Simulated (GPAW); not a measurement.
# AlAs (F-43m) in GPAW: electron localisation function with LDA

Aim: the electron localisation function of AlAs with LDA.

All numbers are computed with GPAW 26.7.0; they aren't measurements. Logs are shortened: lines on timing, memory, paths and dates and some standing lists are left out, and cuts for length are marked. The log counts tension as positive stress, the text compression.

### Step 1. The structure

Symmetry: F-43m, No. 216, cubic system. The conventional cell has a = 5.661 Å, b = 5.661 Å, c = 5.661 Å, α = 90.00°, β = 90.00°, γ = 90.00°. Around As (site symmetry -43m) lie 4 Al at 2.45 Å. Al (site symmetry -43m) is surrounded by 4 As at 2.45 Å.

### Step 2. Electron localisation function, LDA

Contents of run.py:

```python
import spglib
from ase import Atoms
from ase.dft.bandgap import bandgap
from ase.io import read, write
from ase.units import Bohr, GPa
from gpaw import GPAW, PW, setup_paths
from gpaw.elf import elf_from_dft_calculation

setup_paths.insert(0, '.')

atoms = read('AlAs.cif')
cell, positions, numbers = spglib.find_primitive(
    (atoms.cell[:], atoms.get_scaled_positions(), atoms.numbers), symprec=1e-4)
atoms = Atoms(numbers, cell=cell, scaled_positions=positions, pbc=True)

calc = GPAW(mode=PW(510),
            xc='LDA',
            kpts={'size': (4, 4, 4), 'gamma': True},
            occupations={'name': 'fermi-dirac', 'width': 0.01},
            nbands=10,
            convergence={'density': 1e-05, 'energy': 1e-05},
            random=True,
            maxiter=150,
            txt='gpaw.txt')
atoms.calc = calc
energy = atoms.get_potential_energy()
forces = atoms.get_forces()
stress = atoms.get_stress()
calc.write('gs.gpw')
write('result.traj', atoms)
print(f'Energy: {energy:.6f} eV')
print('Forces (eV/A):')
print(forces.round(4))
print('Stress (GPa):', (stress / GPa).round(3))
print('Fermi level:', round(calc.get_fermi_level(), 4), 'eV')
print(f'Gap: {bandgap(calc)[0]:.4f} eV, direct: {bandgap(calc, direct=True)[0]:.4f} eV')

# fields on the real-space grid
write('density.cube', atoms, data=calc.get_pseudo_density() * Bohr**3)
write('potential.cube', atoms, data=calc.get_electrostatic_potential())
write('elf.cube', atoms, data=elf_from_dft_calculation(calc).data)
```

Contents of AlAs.cif:

```cif
data_AlAs
_cell_length_a 5.66080000
_cell_length_b 5.66080000
_cell_length_c 5.66080000
_cell_angle_alpha 90.00000000
_cell_angle_beta 90.00000000
_cell_angle_gamma 90.00000000
_space_group_name_H-M_alt 'F-43m'
_space_group_name_Hall 'F -4 2 3'
_space_group_IT_number 216
loop_
_space_group_symop_operation_xyz
'x,y,z'
'y,-x,-z'
'-x,-y,z'
'-y,x,-z'
'x,-y,-z'
'y,x,z'
'-x,y,-z'
'-y,-x,z'
'z,x,y'
'-z,y,-x'
'z,-x,-y'
'-z,-y,x'
'-z,x,-y'
'z,y,x'
'-z,-x,y'
'z,-y,-x'
'y,z,x'
'-x,-z,y'
'-y,z,-x'
'x,-z,-y'
'-y,-z,x'
'x,z,y'
'y,-z,-x'
'-x,z,-y'
'x,y+1/2,z+1/2'
'y,-x+1/2,-z+1/2'
'-x,-y+1/2,z+1/2'
'-y,x+1/2,-z+1/2'
'x,-y+1/2,-z+1/2'
'y,x+1/2,z+1/2'
'-x,y+1/2,-z+1/2'
'-y,-x+1/2,z+1/2'
'z,x+1/2,y+1/2'
'-z,y+1/2,-x+1/2'
'z,-x+1/2,-y+1/2'
'-z,-y+1/2,x+1/2'
'-z,x+1/2,-y+1/2'
'z,y+1/2,x+1/2'
'-z,-x+1/2,y+1/2'
'z,-y+1/2,-x+1/2'
'y,z+1/2,x+1/2'
'-x,-z+1/2,y+1/2'
'-y,z+1/2,-x+1/2'
'x,-z+1/2,-y+1/2'
'-y,-z+1/2,x+1/2'
'x,z+1/2,y+1/2'
'y,-z+1/2,-x+1/2'
'-x,z+1/2,-y+1/2'
'x+1/2,y,z+1/2'
'y+1/2,-x,-z+1/2'
'-x+1/2,-y,z+1/2'
'-y+1/2,x,-z+1/2'
'x+1/2,-y,-z+1/2'
'y+1/2,x,z+1/2'
'-x+1/2,y,-z+1/2'
'-y+1/2,-x,z+1/2'
'z+1/2,x,y+1/2'
'-z+1/2,y,-x+1/2'
'z+1/2,-x,-y+1/2'
'-z+1/2,-y,x+1/2'
'-z+1/2,x,-y+1/2'
'z+1/2,y,x+1/2'
'-z+1/2,-x,y+1/2'
'z+1/2,-y,-x+1/2'
'y+1/2,z,x+1/2'
'-x+1/2,-z,y+1/2'
'-y+1/2,z,-x+1/2'
'x+1/2,-z,-y+1/2'
'-y+1/2,-z,x+1/2'
'x+1/2,z,y+1/2'
'y+1/2,-z,-x+1/2'
'-x+1/2,z,-y+1/2'
'x+1/2,y+1/2,z'
'y+1/2,-x+1/2,-z'
'-x+1/2,-y+1/2,z'
'-y+1/2,x+1/2,-z'
'x+1/2,-y+1/2,-z'
'y+1/2,x+1/2,z'
'-x+1/2,y+1/2,-z'
'-y+1/2,-x+1/2,z'
'z+1/2,x+1/2,y'
'-z+1/2,y+1/2,-x'
'z+1/2,-x+1/2,-y'
'-z+1/2,-y+1/2,x'
'-z+1/2,x+1/2,-y'
'z+1/2,y+1/2,x'
'-z+1/2,-x+1/2,y'
'z+1/2,-y+1/2,-x'
'y+1/2,z+1/2,x'
'-x+1/2,-z+1/2,y'
'-y+1/2,z+1/2,-x'
'x+1/2,-z+1/2,-y'
'-y+1/2,-z+1/2,x'
'x+1/2,z+1/2,y'
'y+1/2,-z+1/2,-x'
'-x+1/2,z+1/2,-y'
loop_
_atom_site_label
_atom_site_type_symbol
_atom_site_symmetry_multiplicity
_atom_site_Wyckoff_symbol
_atom_site_fract_x
_atom_site_fract_y
_atom_site_fract_z
_atom_site_occupancy
As1 As 4 c 0.2500000000 0.2500000000 0.2500000000 1
Al1 Al 4 a 0.0000000000 0.0000000000 0.0000000000 1
```

Potentials or basis: PAW data sets generated in the run's folder for this functional, pw.

Started as:

```sh
$ gpaw-setup -f LDA Al As
$ OMP_NUM_THREADS=1 python run.py
```

gpaw.txt:

```text
__  _  _
 | _ |_)|_||  |
 |__||  | ||/\| - 26.7.0

Input parameters:
  mode=PW(ecut=510.0),
  convergence={'density': 1e-05, 'energy': 1e-05},
  kpts=MonkhorstPack(size=(4, 4, 4), gamma=True),
  maxiter=150,
  nbands=10,
  occupations=Occupations(name='fermi-dirac', width=0.01),
  random=True,
  xc=XC(name='LDA')
Initializing wave functions with random numbers

           As

       Al

Atoms  # Å, Bohr magnetons
|   | symbol |        x |        y |        z |    initial magnetic moments |
|---|--------|----------|----------|----------|-----------------------------|
| 0 |     As | 1.415200 | 1.415200 | 1.415200 | ( 0.0000,  0.0000,  0.0000) |
| 1 |     Al | 0.000000 | 0.000000 | 0.000000 | ( 0.0000,  0.0000,  0.0000) |

Unit cell  # Å
| periodic |        x |        y |        z |  lengths |    angles |
|----------|----------|----------|----------|----------|-----------|
|      yes | 0.000000 | 2.830400 | 2.830400 | 4.002790 | 60.000000 |
|      yes | 2.830400 | 0.000000 | 2.830400 | 4.002790 | 60.000000 |
|      yes | 2.830400 | 2.830400 | 0.000000 | 4.002790 | 60.000000 |

Number of symmetries: 24
Symmetry operations  # r_c * U_cc + t_c -> r_c
|    | kind |            matrix            |
|----|------|------------------------------|
|  0 |  E   |  1, 0, 0,  0, 1, 0,  0, 0, 1 |
|  1 |  σ   |  1, 0, 0,  0, 0, 1,  0, 1, 0 |
|  2 |  σ   |  1, 0,-1,  0, 1,-1,  0, 0,-1 |
|  3 |  C3  |  1, 0,-1,  0, 0,-1,  0, 1,-1 |
|  4 |  C3  |  1,-1, 0,  0,-1, 1,  0,-1, 0 |
|  5 |  σ   |  1,-1, 0,  0,-1, 0,  0,-1, 1 |
|  6 |  σ   |  0, 1, 0,  1, 0, 0,  0, 0, 1 |
|  7 |  C3  |  0, 1, 0,  0, 0, 1,  1, 0, 0 |
|  8 |  C2  |  0, 1,-1,  1, 0,-1,  0, 0,-1 |
|  9 |  S4  |  0, 1,-1,  0, 0,-1,  1, 0,-1 |
| 10 |  C3  |  0, 0, 1,  1, 0, 0,  0, 1, 0 |
| 11 |  σ   |  0, 0, 1,  0, 1, 0,  1, 0, 0 |
| 12 |  S4  |  0, 0,-1,  1, 0,-1,  0, 1,-1 |
| 13 |  C3  |  0, 0,-1,  0, 1,-1,  1, 0,-1 |
| 14 |  S4  |  0,-1, 1,  1,-1, 0,  0,-1, 0 |
| 15 |  C2  |  0,-1, 1,  0,-1, 0,  1,-1, 0 |
| 16 |  C3  |  0,-1, 0,  1,-1, 0,  0,-1, 1 |
| 17 |  S4  |  0,-1, 0,  0,-1, 1,  1,-1, 0 |
| 18 |  S4  | -1, 1, 0, -1, 0, 1, -1, 0, 0 |
| 19 |  C3  | -1, 1, 0, -1, 0, 0, -1, 0, 1 |
| 20 |  C3  | -1, 0, 1, -1, 1, 0, -1, 0, 0 |
| 21 |  S4  | -1, 0, 1, -1, 0, 0, -1, 1, 0 |
| 22 |  σ   | -1, 0, 0, -1, 1, 0, -1, 0, 1 |
| 23 |  C2  | -1, 0, 0, -1, 0, 1, -1, 1, 0 |

BZ-sampling:
  Number of BZ points: 64
  Number of IBZ points: 8

  Monkhorst-Pack size: [4, 4, 4]
  Monkhorst-Pack shift: [0.125, 0.125, 0.125]

K-points  # in reciprocal-cell coordinates
|   |                                coordinates |     weight |
|---|--------------------------------------------|------------|
| 0 | (  0.00000000,   0.00000000,   0.00000000) | 0.01562500 |
| 1 | (  0.25000000,   0.25000000,   0.00000000) | 0.09375000 |
| 2 | (  0.25000000,   0.25000000,   0.25000000) | 0.12500000 |
| 3 | (  0.50000000,   0.25000000,  -0.25000000) | 0.09375000 |
| 4 | (  0.50000000,   0.25000000,   0.25000000) | 0.18750000 |
| 5 | (  0.50000000,   0.50000000,   0.00000000) | 0.04687500 |
| 6 | (  0.50000000,   0.50000000,   0.25000000) | 0.37500000 |
| 7 | (  0.50000000,   0.50000000,   0.50000000) | 0.06250000 |

Plane wave coefficients: 1243
Cutoff: 510.0 eV

Spin-components: 1 (collinear spins)
Bands:           10
Projectors:      10
Spin-degeneracy: 2
Datatype:        complex128

Parallelization:
  kpt:    1
  domain: 1
  band:   1

Density:
  Valence electrons: 8.0
  Components: 1
  Grid points: [21 21 21]
  Charge: 0.0  # |e|

Potential:
  Grid points: [21 21 21]

species:
  As:
    name:    Arsenic
    Z:       33.0
    valence: 5
    core:    28
    charge:  0.0  # [|e|]
    compensation charges:
      type: gauss
      rc: 0.33  # [Å]
      lmax: 2
    cutoffs:
      filter: 1.87  # [Å]
      core: 2.96  # [Å]
    projectors
    | kind |    occ | energy [eV] | rcut [Å] |
    |------|--------|-------------|----------|
    |   4s |  2.000 |     -14.692 |    1.058 |
    |   4p |  3.000 |      -5.342 |    1.058 |
    |    s |        |      12.520 |    1.058 |
    |    p |        |      21.869 |    1.058 |
    |    d |        |       0.000 |    1.058 |

    Using partial waves for As as LCAO basis

  Al:
    name:    Aluminium
    Z:       13.0
    valence: 3
    core:    10
    charge:  0.0  # [|e|]
    compensation charges:
      type: gauss
      rc: 0.34  # [Å]
      lmax: 2
    cutoffs:
      filter: 1.91  # [Å]
      core: 2.36  # [Å]
    projectors
    | kind |    occ | energy [eV] | rcut [Å] |
    |------|--------|-------------|----------|
    |   3s |  2.000 |      -7.829 |    1.085 |
    |   3p |  1.000 |      -2.783 |    1.085 |
    |    s |        |      19.382 |    1.085 |
    |    p |        |      24.428 |    1.085 |
    |    d |        |       0.000 |    1.085 |

    Using partial waves for Al as LCAO basis

Reference energy: -67998.329129  # eV

eigensolver:
  PPCG
  Converge bands: occupied
  niter=2

density mixing:
  MSR1-Mixer
  Pratt-step length: 0.05
  Maximum mixing coefficient: 0.75
  Old densities: 10
  SVD Regularization: 0.005
  Good broyden scale: 1.0
  Trust region scale: 1.0
  Backstep threshold: 4.0
  History deletion threshold: 6.0
  Fourier metric: weight=20.0, sigma=0.015

occupation numbers:
  Fermi-Dirac:
    width: 0.0100  # eV

poisson solver:
  ecut: 4080.0  # eV

xc functional:
  name: None

convergence criteria:
- Maximum integral of absolute [dens]ity change: 1e-05 electrons / valence electron
- Maximum [total energy] change in last 3 cyles: 1e-05 eV / valence electron
- Maximum integral of absolute [eigenst]ate change: 4e-08 eV^2 / valence electron
maximum number of iterations: 150

SCF iterations
|iter     | |      energy | eigst |  dens |
|---------|-|-------------|-------|-------|
|iter:   1| |   30.020502 | +3.31 |       |
|iter:   2| |  -10.299766 | +1.44 | -0.62 |
|iter:   3| |  -10.693037 | -0.50 | -0.76 |
|iter:   4| |  -10.565520 | -2.46 | -0.78 |
|iter:   5| |  -10.393790 | -1.93 | -0.87 |
|iter:   6| |  -10.570595 | -1.96 | -1.21 |
|iter:   7| |  -10.678594 | -2.87 | -1.04 |
|iter:   8| |  -10.520343 | -2.67 | -0.93 |
|iter:   9| |  -10.494676 | -3.79 | -1.08 |
|iter:  10| |  -10.462613 | -3.73 | -1.12 |
|iter:  11| |  -10.450377 | -4.35 | -1.19 |
|iter:  12| |  -10.384078 | -2.53 | -1.22 |
|iter:  13| |  -10.380776 | -3.45 | -1.83 |
|iter:  14| |  -10.380785 | -5.43 | -2.87 |
|iter:  15| |  -10.380787c| -7.28 | -3.38 |
|iter:  16| |  -10.380787c| -7.90c| -4.50 |
|iter:  17| |  -10.380787c| -8.80c| -5.05c|

Converged in 17 steps
Energy contributions relative to reference atoms: (reference = -67998.329129)

Energy contributions:
  Kinetic:          19.819258
  Coulomb:         -17.514090
  Zero:             -0.007754
  External:          0.000000
  Xc:              -12.678201
  Entropy:          -0.000000
  Spinorbit:         0.000000
  ----------------------------
  Free energy:     -10.380787
  Extrapolated:    -10.380787

dipole moment: (-13.039166, -13.039166, -13.039166)  # |e|*Ang

Fermi level: 4.929
Eigenvalues  # (at kpt = [0.000, 0.000, 0.000])
| band index |      eig [eV] | occ [0-2] |
|------------|---------------|-----------|
|          0 |        -7.800 |     2.000 |
|          1 |         4.109 |     2.000 |
|          2 |         4.109 |     2.000 |
|          3 |         4.109 |     2.000 |
|          4 |         5.962 |     0.000 |
|          5 |         8.338 |     0.000 |
|          6 |         8.338 |     0.000 |
|          7 |         8.338 |     0.000 |
|          8 |        12.740 |     0.000 |
|          9 |        13.154 |     0.000 |

Gap: 1.305 eV
Transition (v -> c):
  (s=0, k=0, n=3, [0.00, 0.00, 0.00]) -> (s=0, k=5, n=4, [0.50, 0.50, 0.00])
Direct/indirect transitions are different
Direct gap: 1.854 eV
Transition at: (s=0, k=0, n=3, [0.00, 0.00, 0.00])

Forces  # eV/Ang
|       x |       y |       z |
|---------|---------|---------|
| 0.00000 | 0.00000 | 0.00000 |  # As   0
| 0.00000 | 0.00000 | 0.00000 |  # Al   1

Stress tensor  # eV/Ang^3
|        x |        y |        z |
|----------|----------|----------|
| 0.004226 | 0.000000 | 0.000000 |
| 0.000000 | 0.004226 | 0.000000 |
| 0.000000 | 0.000000 | 0.004226 |

# Writing to gs.gpw (mode='')
```

Run time: 7.3 s. Hardware: 1 thread of Arm Neoverse V1, shared host; peak memory 0.13 GiB.

What came out:

- Free energy: -10.3808 eV
- Pressure: -0.7 GPa
- Band gap on the k mesh: 1.31 eV, indirect (least direct gap 1.85 eV)

Caveat: the k mesh is coarse (spacing up to 0.48 Å⁻¹), so the values aren't converged; the cutoff is short for stress and forces, so pressures can be off by a GPa or more. LDA gaps usually lie below the measured ones, often by a third to a half.
